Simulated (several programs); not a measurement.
What each method gives for HgSe (P3_221)

HgSe (P3_221) from a database of computed structures, relaxed with r2SCAN+rVV10 in the unnamed code, was computed with several methods. Space group P3_221 (No. 154), trigonal; a = 4.300 Å, c = 9.806 Å in the conventional setting, 26.17 Å³ an atom. Hg is surrounded by 2 Se at 2.52 Å; Se is surrounded by 2 Hg at 2.52 Å. (Simulation; spin polarisation is off.)

```yaml
crystal:
  lattice:
    - [3.72376, -2.14992, 0.00133]
    - [3.72376, 2.14992, 0.00133]
    - [-0.00356, 0.00000, 9.80564]
  atoms:
    - { symbol: Hg, position: [0.30165, 0.69835, 0.00000] }
    - { symbol: Hg, position: [0.99983, 0.30199, 0.66667] }
    - { symbol: Hg, position: [0.69801, 0.00017, 0.33333] }
    - { symbol: Se, position: [0.48643, 0.51357, 0.50000] }
    - { symbol: Se, position: [0.99983, 0.48677, 0.16667] }
    - { symbol: Se, position: [0.51323, 0.00017, 0.83333] }
```

Gaps and times are for a single point on this cell; volume and bulk modulus come from each method's own relaxation or energy curve at fixed shape, which is too stiff where a cell has free coordinates or axes. Times are rough, from shared hosts (AMD EPYC 7R13 Processor; Arm Neoverse V2; NVIDIA H100 80GB HBM3), and each method has its own mesh and cell size. A dagger marks a closed or tiny gap in a crystal that DFT finds insulating: a failure of the method or a wrong SCF state. A double dagger marks a value from a curve with shape and coordinates held. PM6 (MOPAC), PM7 (MOPAC), GFN1-xTB (tblite), GFN2-xTB (tblite) treat a cluster of cells at its zone centre, which samples few k points: where these miss a band edge, the gap comes out too large for that reason alone. Gaps from k meshes are read at a limited set of points (mesh, symmetry points, PBE's band edges), so each method's own least gap may be somewhat smaller. Force fields have no electrons; where one was fitted to this phase, its volume and modulus reflect the fit. xTB and the PM methods were fitted mostly to molecules, and can miss a solid's gap by electronvolts. Minimal bases can be far off for gaps. Times of the plane-wave rungs are withheld (a dash), since they come from other jobs, hosts and meshes; the meshes of hybrids and Hartree-Fock don't converge their gaps to the digits shown. Curves at held shape can't give the bulk modulus of a layered or molecular crystal, so none is listed. GLLB-SC's gap includes the derivative discontinuity. d marks a direct gap, i an indirect one (no mark: not told apart), a dash a value that wasn't computed or didn't pass its checks.

```
                          method              kind  gap (eV)  own volume (Å³/atom)  bulk modulus (GPa)  atoms computed  processor time
                      PBE-D3(BJ)         semilocal         –                 25.90                   –               6               –
                    r2SCAN+rVV10         semilocal         –                 26.17                   –               6               –
                          PBE-D4         semilocal         –                 25.92                   –               6               –
        CdTeZnSeHgS0.sw (LAMMPS)       force field         –                     –                   –               6               –
               GFN1-xTB (tblite)     tight binding     0.12†                26.51‡                   –         cluster               –
                     PM7 (MOPAC)    semi-empirical      4.60                23.83‡                   –         cluster               –
                     PM6 (MOPAC)    semi-empirical      2.95                     –                   –         cluster               –
               GFN2-xTB (tblite)     tight binding      0.76                     –                   –         cluster               –
light PBE (260 eV, its own mesh)  light plane-wave    0.84 i                     –                   –               6           7.9 s
                  PBE/SZV (CP2K)       small basis    0.98 i                     –                   –               6               –
                 PBE/DZVP (CP2K)       small basis    0.86 i                28.04‡                   –               6               –
                         PBE+SOC         semilocal    0.82 i                     –                   –               6               –
                             LDA         semilocal    0.76 i                     –                   –               6               –
                             PBE         semilocal    0.84 i                     –                   –               6               –
                  GLLB-SC (GPAW)   model potential      1.48                     –                   –               6               –
                           HSE06            hybrid    1.45 i                     –                   –               6               –
                            PBE0            hybrid    2.05 i                     –                   –               6               –
                         r2SCANh            hybrid    1.52 i                     –                   –               6               –
                          r2SCAN         semilocal    1.07 i                     –                   –               6               –
                        DDH-PBE0            hybrid    1.23 i                     –                   –               6               –
```

Against HSE06 (1.45 eV) and with closed or daggered gaps left aside, the nearest gap at the points sampled is that of GLLB-SC (GPAW) (+0.03 eV) and the farthest that of PM7 (MOPAC) (+3.15 eV). HSE06 is only a yardstick of convenience, and nearness to it can be luck.

Relaxed on its own, the cell leaves this structure with CdTeZnSeHgS0.sw (LAMMPS), so no volume is listed.

Only the rows marked +SOC include spin-orbit coupling.
